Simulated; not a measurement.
**Two runs on TaC**

The cell is COD entry 9008731, as deposited and not checked against the literature; nothing was relaxed.

First run: DFT, PBE, all-electron LAPW, non-relativistic.

Command: `dft run input.yaml --threads 1 --pin off --max-ram 2048MiB --backend cpu --events-out ev --progress --plain --runs-dir out` The run took 33 s on 1 thread of Arm Neoverse V2, on a shared host, peak memory 0.48 GiB.

```yaml
crystal:
  lattice:
    - [0.0, 2.227, 2.227]
    - [2.227, 0.0, 2.227]
    - [2.227, 2.227, 0.0]
  atoms:
    - { symbol: Ta, position: [0.0, 0.0, 0.0] }
    - { symbol: C, position: [0.5, 0.5, 0.5] }
kpoints:
  mp_grid: { grid: [13, 13, 13] }
  band_path:
    path:
      - [0.0, 0.0, 0.0]
      - [0.5, 0.0, 0.5]
      - [0.625, 0.25, 0.625]
      - [0.375, 0.375, 0.75]
      - [0.0, 0.0, 0.0]
      - [0.5, 0.5, 0.5]
      - [0.5, 0.25, 0.75]
      - [0.5, 0.0, 0.5]
    npoints: 5
scf:
  occupations: { method: fermi_dirac, width: 0.08 }
hamiltonian:
  xc: pbe
  pseudopotentials:
    kind: all_electron
    lapw: { basis_error: 0.00025 }
    relativity: none
output:
  forces: true
  stress: true
  eigenvalues: true
```

Result: converged; pressure 20.9 GPa; 10 SCF iterations.

Spin polarisation is left out, and whether a magnetic state lies lower isn't shown here.

Spin–orbit coupling is left out, though it moves levels of the heavy atoms by tenths of an eV or more.

The input is then changed:

```diff
@@ -21,5 +21,5 @@
     npoints: 5
 scf:
-  occupations: { method: fermi_dirac, width: 0.08 }
+  occupations: { method: tetrahedron_uncorrected }
 hamiltonian:
   xc: pbe
@@ -32,3 +32,4 @@
   stress: true
   eigenvalues: true
+accuracy: low
```

Task: What does the second run give?

Result: It converged; energy at zero smearing +22.4 meV/atom from the first run; pressure 21.2 GPa; 10 SCF iterations.

The results part of its log:

```
SCF 1 converged in 10 iterations: F = -403870.576927 eV  dr2 = 2.13e-8
NSCF: frozen V_eff on 36 k-points
SCF converged after 10 iterations
Free energy (F): -403870.576927 eV
Harris-Foulkes:  -403870.576927 eV  (|F-HF|=1.38e-8)
Internal energy: -403870.576817 eV  (E = F + TS)
E sigma→0 (E₀):  -403870.576927 eV
Entropy (-TS):   -0.000110 eV (-0.055 meV/atom)
Fermi energy:    25.186983 eV
--- Per-component energies (eV) ---
  E_band       = -5280.173159
  E_kinetic    = 403766.289235
  E_xc         = -8316.823675
  E_electrostatic = -799320.042377  (all electrons and nuclei)
  E_smearing   = -0.000110  (= −TS)
  E_closure    = 0.000000  (closes the sum)
  E_atoms      = -403850.462907  (free atoms, spherical and without spin; not in F)
  Σ components = -403870.576927   (vs F -403870.576927, Δ=0.00e0)
  Basis errors (estimates in eV, not in F): energy 9.1e-5 per atom: plane waves 8.0e-5 (4.5e-5 summed), levels above the bands 0.0e0, relativity 0.0e0, radial functions 1.1e-5, core shells 1.3e-14; eigenvalues (radial functions only) 8.9e-7; not estimated: angular momenta, meshes, grids; target (lapw.basis_error) 2.5e-4; muffin-tin radii C 0.923 Å, Ta 1.304 Å
--- Forces (eV/Å), atoms counted from 1 ---
  atom   1  Ta     0.00000000     0.00000000     0.00000000
  atom   2  C      0.00000000    -0.00000000    -0.00000000
  max |Σ_I F_I| component: 6.11e-30 eV/Å
--- Stress (GPa, compression-positive) ---
       21.236435      -0.000000      -0.000000
       -0.000000      21.236435      -0.000000
       -0.000000      -0.000000      21.236435
  P = ⅓ Tr σ = 21.2364 GPa (212.364 kbar)
--- Band table (eV; the first three rows and the last of 84) ---
  k-point 0: bands = ["-425.0636", "-343.1494", "-343.1494", "-343.1494", "-240.4634", "-194.2374", "-194.2374", "-194.2374", "-194.2353", "-194.2353", "-29.8576", "-6.4719", "-6.4719", "-6.4719", "-1.5703", "-1.5677", "-1.5677", "-1.5677", "-1.5442", "-1.5442", "-1.5442", "11.7352", "23.6758", "23.6758", "23.6758", "24.8615", "24.8615", "24.8615", "25.5732", "25.5732", "32.9698"]
  k-point 1: bands = ["-425.0636", "-343.1494", "-343.1494", "-343.1494", "-240.4634", "-194.2374", "-194.2374", "-194.2374", "-194.2353", "-194.2353", "-29.8497", "-6.5325", "-6.4776", "-6.4776", "-1.5696", "-1.5679", "-1.5669", "-1.5669", "-1.5453", "-1.5453", "-1.5441", "11.8900", "23.0157", "23.3721", "23.3721", "24.2105", "24.2105", "25.2419", "26.8547", "26.8547", "33.2383"]
  k-point 2: bands = ["-425.0636", "-343.1494", "-343.1494", "-343.1494", "-240.4634", "-194.2374", "-194.2374", "-194.2374", "-194.2353", "-194.2353", "-29.8277", "-6.6974", "-6.4931", "-6.4931", "-1.5694", "-1.5667", "-1.5647", "-1.5647", "-1.5482", "-1.5482", "-1.5440", "12.3309", "21.8454", "22.2839", "22.2839", "24.5139", "24.5139", "25.7322", "28.5929", "28.5929", "33.8766"]
  k-point 83: bands = ["-425.0636", "-343.1494", "-343.1494", "-343.1494", "-240.4634", "-194.2374", "-194.2374", "-194.2374", "-194.2353", "-194.2353", "-29.6721", "-7.1222", "-7.0417", "-6.8131", "-1.5628", "-1.5611", "-1.5584", "-1.5576", "-1.5561", "-1.5547", "-1.5529", "13.6094", "20.1696", "20.6343", "20.8353", "26.4346", "27.0682", "28.9098", "30.9237", "31.6320", "38.2809"]
```
